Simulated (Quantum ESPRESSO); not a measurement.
**AlAs under changes of volume**

One of the cells (22.675 Å³/atom); the others are scaled copies at fixed shape and fractional positions:

```
As Al
1.0
     0.00000    2.83040    2.83040
     2.83040    0.00000    2.83040
     2.83040    2.83040    0.00000
As Al
1 1
Direct
  0.75000 0.75000 0.75000
  0.00000 0.00000 0.00000
```

| Item | Value |
| --- | --- |
| Program | Quantum ESPRESSO 7.5 |
| Functional | rev-vdW-DF2 |
| Potentials or basis | PseudoDojo 0.4.1 SR PBE standard |
| Cutoff | 1143 eV |
| Density cutoff | 4572 eV |
| k mesh | 8 × 8 × 8 |
| Occupations | fermi-dirac, width 0.05 eV |
| Spin | no spin polarisation |

```csv
volume (Å³/atom),energy over the lowest point (meV/atom),pressure (GPa),gap on the mesh (eV)
21.314,?,?,?
21.768,19.50,4.8,1.42
22.221,8.40,3.0,1.46
22.675,2.06,1.4,1.49
23.128,0.00,0.0,1.52
23.582,1.80,-1.3,1.55
24.035,7.08,-2.4,1.57
```

**Question.** What does the run at 21.314 Å³/atom give?

**Answer.** Energy over the lowest point 35.86 meV/atom; pressure 6.8 GPa; gap on the mesh 1.39 eV.

Worked out: A Birch-Murnaghan fit of order 3 (a polynomial in V^(-2/3)) to the other rows has its minimum at 23.14 Å³/atom with B0 = V·E''(V) = 69 GPa and B' = 4.3. It gives 35.91 meV/atom at 21.314 Å³/atom, against the run's 35.86, and -dE/dV = 6.8 GPa, against 6.8. A straight line through the other rows of the gap, of slope 1.52 eV per unit of ln V, extrapolates to 1.39 eV, against the run's 1.39.

Energies are extrapolated to zero smearing.

Caveats: the potentials were made for another functional, which shifts forces and pressure.

A mesh can miss the band edges. Spin-orbit coupling on As is left out.

Time and hardware: 7 timed runs behind this (rev-vdW-DF2 single point; inputs of 2 atoms) needed 88 to 96 s of wall time each (median 94 s), on one thread of Arm Neoverse V1. Launch command: `OMP_NUM_THREADS=1 pw.x -in pw.in > pw.out`. The hosts were shared with other jobs, which can slow a run.
